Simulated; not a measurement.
## An input for MgO

We look at MgO: a measured crystal structure (space group Fm-3m), with 2 atoms per cell. The computed pressure is over 10 GPa in size, so the cell is far from the computed equilibrium volume. Source: COD entry 9006779, which need not be the ambient phase.

These are results of DFT, r2SCAN, PAW, plane waves, scalar-relativistic, not measurements.

```yaml
crystal:
  lattice:
    - [0.0, 2.1905, 2.1905]
    - [2.1905, 0.0, 2.1905]
    - [2.1905, 2.1905, 0.0]
  atoms:
    - { symbol: Mg, position: [0.0, 0.0, 0.0] }
    - { symbol: O, position: [0.5, 0.5, 0.5] }
hamiltonian:
  xc: r2scan
  pseudopotentials: { kind: paw }
basis:
  ecutwfc: 500
kpoints:
  mp_grid: { grid: [8, 8, 8] }
scf:
  occupations: { method: fermi_dirac, width: 0.02 }
  lower_state_search: "off"
  algorithm: density_mixing
  max_iter: 50
  mixing: { algorithm: broyden, ndim: 8, beta: 3.0 }
output:
  forces: true
  stress: true
```

Gaps of semilocal functionals run low against measured ones.

Launched as:
```sh
dft run input.yaml --threads 2 --pin off --max-ram 5120MiB --backend cpu --events-out ev --progress --plain --runs-dir out
```

Machine: 2 threads of AMD EPYC 7571, on a shared host.

Problem. Does the program run this input?

Solution. No, it refuses it: invalid value for `scf.mixing.beta`: must be finite and in (0, 1]; got 3

Problem. What has to change?

Solution. The setting at fault is “Broyden, β 3.0, history 8”: with the default settings (MSR1 mixing, preconditioner none) the same cell converges in 6 iterations, with a gap of 4.52 eV on the k-mesh. Changes that cure it: β lowered to 0.75 (6 iterations).
